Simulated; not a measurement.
# CaH2O2: biaxial against axial strain

The task, for CaH2O2: map the energy over biaxial and axial strain.

Program: an electronic-structure code. Level of theory: DFT LDA, scalar-relativistic, plane waves, PAW. These are calculated values, not measurements.

### Step 1. The system as given

It takes space group P-3m1 (No. 164, trigonal). The conventional cell has a = 3.589 Å, b = 3.589 Å, c = 4.911 Å, α = 90.00°, β = 90.00°, γ = 120.00°. Ca (site symmetry -3m) is surrounded by 6 O at 2.37 Å. H (site symmetry 3m) has 1 O at 0.94 Å as nearest neighbours. O (site symmetry 3m) is surrounded by 1 H at 0.94 Å.

As a file:

```cif
data_structure
_symmetry_space_group_name_H-M 'P-3m1'
_symmetry_Int_Tables_number 164
_cell_length_a 3.5890
_cell_length_b 3.5890
_cell_length_c 4.9110
_cell_angle_alpha 90.000
_cell_angle_beta 90.000
_cell_angle_gamma 120.000
_cell_volume 54.78
loop_
_atom_site_label
_atom_site_type_symbol
_atom_site_symmetry_multiplicity
_atom_site_Wyckoff_symbol
_atom_site_fract_x
_atom_site_fract_y
_atom_site_fract_z
_atom_site_occupancy
Ca1 Ca 1 a 0.00000 0.00000 0.00000 1
H1 H 2 d 0.33333 0.66667 0.57440 1
O1 O 2 d 0.33333 0.66667 0.76630 1
```

The structure comes from the Crystallography Open Database.

### Step 2. Probe: one point at the start

Contents of input.yaml:

```yaml
crystal:
  lattice:
    - [3.5890020896, 0.0, 0.0]
    - [-1.7945010448, 3.1081669839, 0.0]
    - [0.0, 0.0, 4.911]
  atoms:
    - { symbol: Ca, position: [0.0, 0.0, 0.0] }
    - { symbol: H, position: [0.3333333333, 0.6666666667, 0.5744] }
    - { symbol: H, position: [0.6666666667, 0.3333333333, 0.4256] }
    - { symbol: O, position: [0.3333333333, 0.6666666667, 0.7663] }
    - { symbol: O, position: [0.6666666667, 0.3333333333, 0.2337] }
basis:
  ecutwfc: 420
kpoints:
  mp_grid: { grid: [6, 6, 4] }
hamiltonian:
  xc: lda
scf:
  occupations: { method: gaussian, width: 0.1 }
output:
  forces: true
  stress: true
  eigenvalues: true
```

Log, shortened:

```text
[...]
SCF converged after 7 iterations
Free energy (F): -2918.924529 eV
[...]
E sigma→0 (E₀):  -2918.924529 eV
Fermi energy:    4.488810 eV
[...]
--- Forces (eV/Å), atoms counted from 1 ---
  atom   1  Ca    -0.00000000     0.00000000     0.00000000
  atom   2  H      0.00000000    -0.00000000    -1.77397832
  atom   3  H     -0.00000000     0.00000000     1.77397832
  atom   4  O     -0.00000000     0.00000000     1.96210144
  atom   5  O      0.00000000    -0.00000000    -1.96210144
[...]
--- Stress (GPa, compression-positive) ---
       -4.803362       0.000000      -0.000000
        0.000000      -4.803362       0.000000
       -0.000000       0.000000       5.619509
  P = ⅓ Tr σ = -1.3291 GPa (-13.291 kbar)
--- Band table (eV; the first three rows and the last of 24) ---
  k-point 0: bands = ["-34.1120", "-15.9199", "-15.2614", "-15.2614", "-14.6873", "-13.4900", "-2.9818", "-0.9261", "1.3614", "1.3614", "2.4947", "2.4947", "6.4812", "9.9489", "10.3507", "10.3507"]
[...]
```

Wall time 1.2 s (1 thread of an Arm CPU, shared host); peak memory 0.28 GiB.

No relaxation comes first: the listed cell is the starting point.

### Step 3. The undisturbed cell

input.yaml: that of step 2 with these lines changed.

```diff
@@ -14,3 +14,3 @@
 kpoints:
-  mp_grid: { grid: [6, 6, 4] }
+  mp_grid: { grid: [9, 9, 6] }
 hamiltonian:
@@ -18,3 +18,3 @@
 scf:
-  occupations: { method: gaussian, width: 0.1 }
+  occupations: { method: gaussian, width: 0.05 }
 output:
```

Log:

```text
Warning: RAYON_NUM_THREADS=1 ignored (pool sized by the plan → 1); use --threads N
Engine: dft, aarch64-unknown-linux-gnu
Pseudopotentials: kind: paw
Pseudopotential: Ca, paw, valence charge 10, recommended cutoff 420 eV (normal), Ca.paw
Pseudopotential: H, paw, valence charge 1, recommended cutoff 420 eV (normal), H.paw
Pseudopotential: O, paw, valence charge 6, recommended cutoff 420 eV (normal), O.paw
Functional definition: SPW92
  exchange = slater_x
  correlation = pw_c
Crystal: 5 atoms, lattice volume = 54.783 Å³
Basis set: ecut = 420 eV, 1055 PW (Γ)
Bands: 17, of which v1, the nominal top of the filled ones, is band 12 counted from 1 (11 counted from 0)
Symmetry: 12 space group operations
Space group: P-3m1 (ITA 164), of the structure as read, at distance tolerance 3.8e-5 Å
k-points: 62 of 486
Non-local potential: Ca, projectors of the file, l = 0: 3, l = 1: 2, l = 2: 2
Non-local potential: H, projectors of the file, l = 0: 2, l = 1: 1
Non-local potential: O, projectors of the file, l = 0: 2, l = 1: 2, l = 2: 1
PAW form: soft (Blöchl's): semilocal exchange-correlation on the pseudo side does not see the compensation charge
PAW frozen core: Ca, regenerated for the run's functional, and the local potential with it (the file was generated under x = pbe(κ = 0.804, μ = 0.2195149727645171), c = pbe(β = 0.06672455060314922))
PAW frozen core: O, regenerated for the run's functional, and the local potential with it (the file was generated under x = pbe(κ = 0.804, μ = 0.2195149727645171), c = pbe(β = 0.06672455060314922))
PAW one-centre angular grid: Ca, 110 points (default); XC on 64 Gauss nodes
PAW one-centre angular grid: H, 110 points (default); XC on 64 Gauss nodes
PAW one-centre angular grid: O, 110 points (default); XC on 64 Gauss nodes
Initial density: superposition of atomic densities (neutral atoms: chi_scale 0, normalization atom), corrected by the library's trained network
Initial wavefunctions: pseudopotential atomic-orbital guess
Functional: x = slater, c = lda
SCF iter   1: F=—  HF=-2918.952836 eV  |F-HF|=—  |Δ(HF+E_count)|=         —  Δρ=1.30e-2  dr2=8.30e-2  ethr=1.77e-3  ⟨swp⟩=7.6  Hψ=6844  notcnv=0
preconditioner: auto → none  [insulator: Δε(μ)=3.827 eV  Ē_g=16.715 eV  σ=0.050 eV  W_gap=1.00  n_scr=8 (ndim 8)  ℏωp=23.5 eV  f_vac=0.057  D(μ)=0.00/eV (n_scr^D=0)  ε∞_Penn≈3.0]
SCF iter   2: F=—  HF=-2918.931960 eV  |F-HF|=—  |Δ(HF+E_count)|=   2.09e-2  Δρ=8.43e-3  dr2=2.26e-2  ethr=3.46e-4  ⟨swp⟩=2.1  Hψ=2218  notcnv=0  defer=62
SCF iter   3: F=—  HF=-2918.925410 eV  |F-HF|=—  |Δ(HF+E_count)|=   6.55e-3  Δρ=2.49e-3  dr2=1.94e-3  ethr=9.42e-5  ⟨swp⟩=2.0  Hψ=1730  notcnv=0
automatic band count: iteration 3 solves 16 bands in place of 17: the levels show a gap, and the empty bands left out lie too high to hold charge; the band table lists the bands solved (type scf.n_extra_bands for more)
SCF iter   4: F=—  HF=-2918.924817 eV  |F-HF|=—  |Δ(HF+E_count)|=   5.93e-4  Δρ=4.56e-4  dr2=4.05e-5  ethr=8.08e-6  ⟨swp⟩=2.4  Hψ=1544  notcnv=0
SCF iter   5: F=—  HF=-2918.924805 eV  |F-HF|=—  |Δ(HF+E_count)|=   1.19e-5  Δρ=1.11e-4  dr2=6.32e-6  ethr=1.69e-7  ⟨swp⟩=2.2  Hψ=1690  notcnv=0
SCF iter   6: F=—  HF=-2918.924803 eV  |F-HF|=—  |Δ(HF+E_count)|=   2.15e-6  Δρ=2.58e-5  dr2=2.22e-7  ethr=2.63e-8  ⟨swp⟩=2.8  Hψ=1829  notcnv=0
SCF iter   7: F=-2918.924803 eV  HF=-2918.924803 eV  |F-HF|=1.13e-9  |Δ(HF+E_count)|=   5.51e-8  Δρ=3.96e-6  dr2=4.30e-9  ethr=4.17e-10  ⟨swp⟩=6.0  Hψ=4817  notcnv=0
SCF 1 converged in 7 iterations: F = -2918.924803 eV  dr2 = 4.30e-9
SCF converged after 7 iterations
Free energy (F): -2918.924803 eV
Harris-Foulkes:  -2918.924803 eV  (|F-HF|=1.13e-9)
Internal energy: -2918.924803 eV  (E = F + TS)
E sigma→0 (E₀):  -2918.924803 eV
Fermi energy:    4.488138 eV
--- Per-component energies (eV) ---
  E_band       = -212.716035
  E_kinetic    = 656.055445
  E_local      = -1680.499965  (includes V_loc(G=0)·N_el)
  E_nonlocal   = 170.851099
  E_hartree    = 581.441271
  E_xc         = -298.166021
  E_vxc        = -379.942464  (∫ρ·V_xc dr)
  E_paw        = -1112.623693  (= ΣΔE_a)
  E_vpaw       = -142.066288  (= ΣTr[D̂ρ^β])
  E_aug_tail   = 0.002609  (compensation charges beyond the density's cutoff)
  E_ewald      = -1236.462558
  E_core_change = 0.477009  (= ΣΔE_core)
  E_smearing   = -0.000000  (= −TS)
  E_closure    = 0.000000  (closes the sum)
  Σ components = -2918.924803   (vs F -2918.924803, Δ=0.00e0)
--- Forces (eV/Å), atoms counted from 1 ---
  atom   1  Ca    -0.00000000    -0.00000000     0.00000000
  atom   2  H      0.00000000    -0.00000000    -1.77377914
  atom   3  H     -0.00000000     0.00000000     1.77377914
  atom   4  O     -0.00000000     0.00000000     1.96180821
  atom   5  O      0.00000000    -0.00000000    -1.96180821
  max |Σ_I F_I| component: 1.16e-18 eV/Å
--- Stress (GPa, compression-positive) ---
       -4.801778       0.000000      -0.000000
        0.000000      -4.801778       0.000000
       -0.000000       0.000000       5.613963
  P = ⅓ Tr σ = -1.3299 GPa (-13.299 kbar)
--- Band table (eV; the first three rows and the last of 62) ---
  k-point 0: bands = ["-34.1120", "-15.9200", "-15.2614", "-15.2614", "-14.6873", "-13.4900", "-2.9818", "-0.9261", "1.3613", "1.3613", "2.4947", "2.4947", "6.4812", "9.9489", "10.3507", "10.3507"]
  k-point 1: bands = ["-34.1119", "-15.9573", "-15.2612", "-15.2612", "-14.5952", "-13.5494", "-2.8770", "-1.1016", "1.3935", "1.3935", "2.4500", "2.4500", "6.7730", "9.8621", "10.3087", "10.3087"]
  k-point 2: bands = ["-34.1117", "-16.0233", "-15.2610", "-15.2610", "-14.3839", "-13.7041", "-2.5883", "-1.5241", "1.4679", "1.4679", "2.3522", "2.3522", "7.4690", "9.7116", "10.2273", "10.2273"]
  k-point 61: bands = ["-34.0643", "-15.8827", "-15.8827", "-15.4225", "-13.8495", "-13.8495", "-1.9275", "-1.9275", "1.3892", "1.3892", "1.4586", "1.6365", "10.2827", "10.2827", "10.6107", "11.5824"]
```

It took 2.6 s on 1 thread of an Arm CPU, shared host; peak memory 0.31 GiB.

Reference values: F = -2918.9248 eV; pressure -1.33 GPa; largest force 1.962 eV/Å; gap on the mesh 3.99 eV.

### Step 4. The scan: biaxial against axial strain

The cell is strained by p along both x and y and by q along z, with fractional coordinates fixed.

### Step 5. Point p = -0.080, q = -0.080

input.yaml: that of step 3 with these lines changed.

```diff
@@ -2,5 +2,5 @@
   lattice:
-    - [3.5890020896, 0.0, 0.0]
-    - [-1.7945010448, 3.1081669839, 0.0]
-    - [0.0, 0.0, 4.911]
+    - [3.3018819225, 0.0, 0.0]
+    - [-1.6509409612, 2.8595136252, 0.0]
+    - [0.0, 0.0, 4.51812]
   atoms:
```

Log, shortened:

```text
Warning: RAYON_NUM_THREADS=1 ignored (pool sized by the plan → 1); use --threads N
[...]
Pseudopotentials: kind: paw
Pseudopotential: Ca, paw, valence charge 10, recommended cutoff 420 eV (normal), Ca.paw
Pseudopotential: H, paw, valence charge 1, recommended cutoff 420 eV (normal), H.paw
Pseudopotential: O, paw, valence charge 6, recommended cutoff 420 eV (normal), O.paw
Functional definition: SPW92
[...]
Crystal: 5 atoms, lattice volume = 42.659 Å³
[...]
  atom   5  O     -0.00000000    -0.00000000    -5.72540173
[...]
--- Stress (GPa, compression-positive) ---
       21.756882      -0.000000       0.000000
        0.000000      21.756882       0.000000
        0.000000       0.000000      62.923180
  P = ⅓ Tr σ = 35.4790 GPa (354.790 kbar)
--- Band table (eV; the first three rows and the last of 62) ---
  k-point 0: bands = ["-30.7471", "-13.8715", "-13.5020", "-11.8282", "-11.8282", "-10.5989", "-1.5495", "1.1654", "3.0761", "3.0761", "4.7751", "4.7751", "9.7506", "13.3724", "13.6009", "13.6009"]
[...]
```

Run time: 2.4 s. Hardware: 1 thread of an Arm CPU, shared host; peak memory 0.3 GiB.

### Step 6. Point p = -0.080, q = 0.000

input.yaml: that of step 5 with these lines changed.

```diff
@@ -4,3 +4,3 @@
     - [-1.6509409612, 2.8595136252, 0.0]
-    - [0.0, 0.0, 4.51812]
+    - [0.0, 0.0, 4.911]
   atoms:
```

Log, shortened:

```text
[...]
SCF converged after 6 iterations
Free energy (F): -2918.764077 eV
[...]
E sigma→0 (E₀):  -2918.764077 eV
Fermi energy:    6.274493 eV
[...]
--- Forces (eV/Å), atoms counted from 1 ---
  atom   1  Ca    -0.00000000     0.00000000     0.00000000
  atom   2  H      0.00000000    -0.00000000    -1.78070708
  atom   3  H     -0.00000000     0.00000000     1.78070708
[...]
--- Stress (GPa, compression-positive) ---
       13.499223      -0.000000      -0.000000
       -0.000000      13.499223       0.000000
       -0.000000       0.000000      15.191883
  P = ⅓ Tr σ = 14.0634 GPa (140.634 kbar)
--- Band table (eV; the first three rows and the last of 62) ---
  k-point 0: bands = ["-31.8824", "-14.5150", "-13.5917", "-12.9541", "-12.9541", "-11.3487", "-2.1269", "0.4825", "2.6513", "2.6513", "3.9854", "3.9854", "8.5632", "11.7806", "12.4852", "12.4852"]
[...]
```

Run time: 2.1 s. Hardware: 1 thread of an Arm CPU, shared host; peak memory 0.31 GiB.

### Step 7. p = -0.080, q = 0.080

input.yaml: that of step 6 with these lines changed.

```diff
@@ -4,3 +4,3 @@
     - [-1.6509409612, 2.8595136252, 0.0]
-    - [0.0, 0.0, 4.911]
+    - [0.0, 0.0, 5.30388]
   atoms:
```

Log, shortened:

```text
[...]
SCF converged after 7 iterations
Free energy (F): -2918.722495 eV
[...]
E sigma→0 (E₀):  -2918.722495 eV
Fermi energy:    5.342326 eV
[...]
--- Forces (eV/Å), atoms counted from 1 ---
  atom   1  Ca    -0.00000000     0.00000000    -0.00000000
  atom   2  H      0.00000000     0.00000000     1.71075626
  atom   3  H     -0.00000000    -0.00000000    -1.71075626
[...]
--- Stress (GPa, compression-positive) ---
        8.060365      -0.000000      -0.000000
        0.000000       8.060365      -0.000000
       -0.000000      -0.000000     -16.705727
  P = ⅓ Tr σ = -0.1950 GPa (-1.950 kbar)
--- Band table (eV; the first three rows and the last of 62) ---
  k-point 0: bands = ["-32.9497", "-15.1594", "-14.0171", "-14.0171", "-13.6696", "-11.9737", "-2.5691", "-0.0537", "2.3191", "2.3191", "3.3755", "3.3755", "7.3087", "10.4958", "11.4408", "11.4408"]
[...]
```

Wall time 2.2 s (1 thread of an Arm CPU, shared host); peak memory 0.31 GiB.

### Step 8. p = 0.000, q = -0.080

input.yaml: that of step 7 with these lines changed.

```diff
@@ -2,5 +2,5 @@
   lattice:
-    - [3.3018819225, 0.0, 0.0]
-    - [-1.6509409612, 2.8595136252, 0.0]
-    - [0.0, 0.0, 5.30388]
+    - [3.5890020896, 0.0, 0.0]
+    - [-1.7945010448, 3.1081669839, 0.0]
+    - [0.0, 0.0, 4.51812]
   atoms:
```

Log, shortened:

```text
[...]
SCF converged after 7 iterations
Free energy (F): -2918.292404 eV
[...]
E sigma→0 (E₀):  -2918.292404 eV
Fermi energy:    5.297802 eV
[...]
--- Forces (eV/Å), atoms counted from 1 ---
  atom   1  Ca     0.00000000     0.00000000     0.00000000
  atom   2  H      0.00000000    -0.00000000    -7.49145823
  atom   3  H     -0.00000000     0.00000000     7.49145823
[...]
--- Stress (GPa, compression-positive) ---
       -2.081883       0.000000       0.000000
        0.000000      -2.081883       0.000000
       -0.000000       0.000000      43.339651
  P = ⅓ Tr σ = 13.0586 GPa (130.586 kbar)
--- Band table (eV; the first three rows and the last of 62) ---
  k-point 0: bands = ["-33.1365", "-15.2265", "-14.6768", "-14.2897", "-14.2897", "-13.0831", "-2.4807", "-0.3636", "1.7564", "1.7564", "3.1837", "3.1837", "7.4115", "11.2150", "11.3067", "11.3067"]
[...]
```

Wall time 2.4 s (1 thread of an Arm CPU, shared host); peak memory 0.31 GiB.

### Step 9. p = 0.000, q = 0.080

input.yaml: that of step 8 with these lines changed.

```diff
@@ -4,3 +4,3 @@
     - [-1.7945010448, 3.1081669839, 0.0]
-    - [0.0, 0.0, 4.51812]
+    - [0.0, 0.0, 5.30388]
   atoms:
```

Log, shortened:

```text
[...]
SCF converged after 7 iterations
Free energy (F): -2918.717848 eV
[...]
E sigma→0 (E₀):  -2918.717848 eV
Fermi energy:    3.746535 eV
[...]
--- Forces (eV/Å), atoms counted from 1 ---
  atom   1  Ca    -0.00000000     0.00000000     0.00000000
  atom   2  H      0.00000000    -0.00000000     1.71559144
  atom   3  H      0.00000000     0.00000000    -1.71559144
[...]
--- Stress (GPa, compression-positive) ---
       -6.207937       0.000000       0.000000
        0.000000      -6.207937       0.000000
        0.000000       0.000000     -19.029444
  P = ⅓ Tr σ = -10.4818 GPa (-104.818 kbar)
--- Band table (eV; the first three rows and the last of 62) ---
  k-point 0: bands = ["-35.0267", "-16.6266", "-16.1754", "-16.1754", "-14.7009", "-13.7989", "-3.3576", "-1.3576", "1.0466", "1.0466", "1.9540", "1.9540", "5.5386", "8.8490", "9.4652", "9.4652"]
[...]
```

Wall time 2.6 s (1 thread of an Arm CPU, shared host); peak memory 0.32 GiB.

### Step 10. At p = 0.080, q = -0.080

input.yaml: that of step 9 with these lines changed.

```diff
@@ -2,5 +2,5 @@
   lattice:
-    - [3.5890020896, 0.0, 0.0]
-    - [-1.7945010448, 3.1081669839, 0.0]
-    - [0.0, 0.0, 5.30388]
+    - [3.8761222568, 0.0, 0.0]
+    - [-1.9380611284, 3.3568203426, 0.0]
+    - [0.0, 0.0, 4.51812]
   atoms:
```

Log, shortened:

```text
[...]
SCF converged after 7 iterations
Free energy (F): -2917.861816 eV
[...]
E sigma→0 (E₀):  -2917.861816 eV
Fermi energy:    3.798317 eV
[...]
--- Forces (eV/Å), atoms counted from 1 ---
  atom   1  Ca     0.00000000     0.00000000     0.00000000
  atom   2  H      0.00000000    -0.00000000    -7.48867527
  atom   3  H     -0.00000000     0.00000000     7.48867527
[...]
--- Stress (GPa, compression-positive) ---
      -12.731139       0.000000      -0.000000
       -0.000000     -12.731139       0.000000
       -0.000000       0.000000      33.019571
  P = ⅓ Tr σ = 2.5191 GPa (25.191 kbar)
--- Band table (eV; the first three rows and the last of 62) ---
  k-point 0: bands = ["-35.2448", "-16.7917", "-16.3866", "-16.3866", "-15.5461", "-14.7006", "-3.1215", "-1.4975", "0.7941", "0.7941", "2.0028", "2.0028", "5.5934", "9.2557", "9.3753", "9.3753"]
[...]
```

Run time: 2.7 s. Hardware: 1 thread of an Arm CPU, shared host; peak memory 0.32 GiB.

### Step 11. At p = 0.080, q = 0.000

input.yaml: that of step 10 with these lines changed.

```diff
@@ -4,3 +4,3 @@
     - [-1.9380611284, 3.3568203426, 0.0]
-    - [0.0, 0.0, 4.51812]
+    - [0.0, 0.0, 4.911]
   atoms:
```

Log, shortened:

```text
Warning: RAYON_NUM_THREADS=1 ignored (pool sized by the plan → 1); use --threads N
[...]
Pseudopotentials: kind: paw
Pseudopotential: Ca, paw, valence charge 10, recommended cutoff 420 eV (normal), Ca.paw
Pseudopotential: H, paw, valence charge 1, recommended cutoff 420 eV (normal), H.paw
Pseudopotential: O, paw, valence charge 6, recommended cutoff 420 eV (normal), O.paw
Functional definition: SPW92
[...]
Crystal: 5 atoms, lattice volume = 63.899 Å³
[...]
  atom   5  O      0.00000000     0.00000000    -2.43457672
[...]
--- Stress (GPa, compression-positive) ---
      -12.867488       0.000000       0.000000
        0.000000     -12.867488      -0.000000
        0.000000      -0.000000       2.128357
  P = ⅓ Tr σ = -7.8689 GPa (-78.689 kbar)
--- Band table (eV; the first three rows and the last of 62) ---
  k-point 0: bands = ["-36.0847", "-17.5246", "-17.2291", "-17.2291", "-15.4951", "-14.8305", "-3.5634", "-1.9685", "0.4315", "0.4315", "1.4013", "1.4013", "4.8444", "8.2592", "8.5440", "8.5440"]
[...]
```

It took 3.5 s on 1 thread of an Arm CPU, shared host; peak memory 0.32 GiB.

### Step 12. Point p = 0.080, q = 0.080

input.yaml: that of step 11 with these lines changed.

```diff
@@ -4,3 +4,3 @@
     - [-1.9380611284, 3.3568203426, 0.0]
-    - [0.0, 0.0, 4.911]
+    - [0.0, 0.0, 5.30388]
   atoms:
```

Log, shortened:

```text
[...]
SCF converged after 7 iterations
Free energy (F): -2918.114022 eV
[...]
E sigma→0 (E₀):  -2918.114022 eV
Fermi energy:    2.513110 eV
[...]
--- Forces (eV/Å), atoms counted from 1 ---
  atom   1  Ca    -0.00000000     0.00000000     0.00000000
  atom   2  H      0.00000000     0.00000000     1.73097378
  atom   3  H     -0.00000000    -0.00000000    -1.73097378
[...]
--- Stress (GPa, compression-positive) ---
      -12.438961       0.000000      -0.000000
        0.000000     -12.438961      -0.000000
       -0.000000      -0.000000     -17.722556
  P = ⅓ Tr σ = -14.2002 GPa (-142.002 kbar)
--- Band table (eV; the first three rows and the last of 62) ---
  k-point 0: bands = ["-36.8719", "-18.2249", "-18.0204", "-18.0204", "-15.4607", "-14.9408", "-3.8916", "-2.3217", "0.1378", "0.1378", "0.9215", "0.9215", "4.1042", "7.3607", "7.7814", "7.7814"]
[...]
```

Run time: 3.1 s. Hardware: 1 thread of an Arm CPU, shared host; peak memory 0.32 GiB.

### Step 13. At p = -0.080, q = -0.040

input.yaml: that of step 12 with these lines changed.

```diff
@@ -2,5 +2,5 @@
   lattice:
-    - [3.8761222568, 0.0, 0.0]
-    - [-1.9380611284, 3.3568203426, 0.0]
-    - [0.0, 0.0, 5.30388]
+    - [3.3018819225, 0.0, 0.0]
+    - [-1.6509409612, 2.8595136252, 0.0]
+    - [0.0, 0.0, 4.71456]
   atoms:
```

Log, shortened:

```text
[...]
SCF converged after 6 iterations
Free energy (F): -2918.468636 eV
[...]
E sigma→0 (E₀):  -2918.468636 eV
Fermi energy:    6.759261 eV
[...]
--- Forces (eV/Å), atoms counted from 1 ---
  atom   1  Ca    -0.00000000    -0.00000000    -0.00000000
  atom   2  H     -0.00000000    -0.00000000    -4.28635318
  atom   3  H      0.00000000     0.00000000     4.28635318
[...]
--- Stress (GPa, compression-positive) ---
       17.219844       0.000000       0.000000
        0.000000      17.219844       0.000000
        0.000000       0.000000      36.605057
  P = ⅓ Tr σ = 23.6816 GPa (236.816 kbar)
--- Band table (eV; the first three rows and the last of 62) ---
  k-point 0: bands = ["-31.3242", "-14.1949", "-13.5491", "-12.3999", "-12.3999", "-10.9897", "-1.8578", "0.8025", "2.8506", "2.8506", "4.3544", "4.3544", "9.1638", "12.5381", "13.0316", "13.0316"]
[...]
```

Wall time 2 s (1 thread of an Arm CPU, shared host); peak memory 0.3 GiB.

### Step 14. Point p = -0.080, q = 0.040

input.yaml: that of step 13 with these lines changed.

```diff
@@ -4,3 +4,3 @@
     - [-1.6509409612, 2.8595136252, 0.0]
-    - [0.0, 0.0, 4.71456]
+    - [0.0, 0.0, 5.10744]
   atoms:
```

Log, shortened:

```text
[...]
SCF converged after 7 iterations
Free energy (F): -2918.835383 eV
[...]
E sigma→0 (E₀):  -2918.835383 eV
Fermi energy:    5.802776 eV
[...]
--- Forces (eV/Å), atoms counted from 1 ---
  atom   1  Ca    -0.00000000     0.00000000     0.00000000
  atom   2  H      0.00000000     0.00000000     0.18090710
  atom   3  H     -0.00000000     0.00000000    -0.18090710
[...]
--- Stress (GPa, compression-positive) ---
       10.481467      -0.000000      -0.000000
       -0.000000      10.481467       0.000000
       -0.000000       0.000000      -2.326819
  P = ⅓ Tr σ = 6.2120 GPa (62.120 kbar)
--- Band table (eV; the first three rows and the last of 62) ---
  k-point 0: bands = ["-32.4237", "-14.8355", "-13.6315", "-13.4927", "-13.4927", "-11.6765", "-2.3627", "0.1986", "2.4750", "2.4750", "3.6610", "3.6610", "7.9441", "11.1017", "11.9563", "11.9563"]
[...]
```

Run time: 2.4 s. Hardware: 1 thread of an Arm CPU, shared host; peak memory 0.31 GiB.

[end of part 1 of 2]
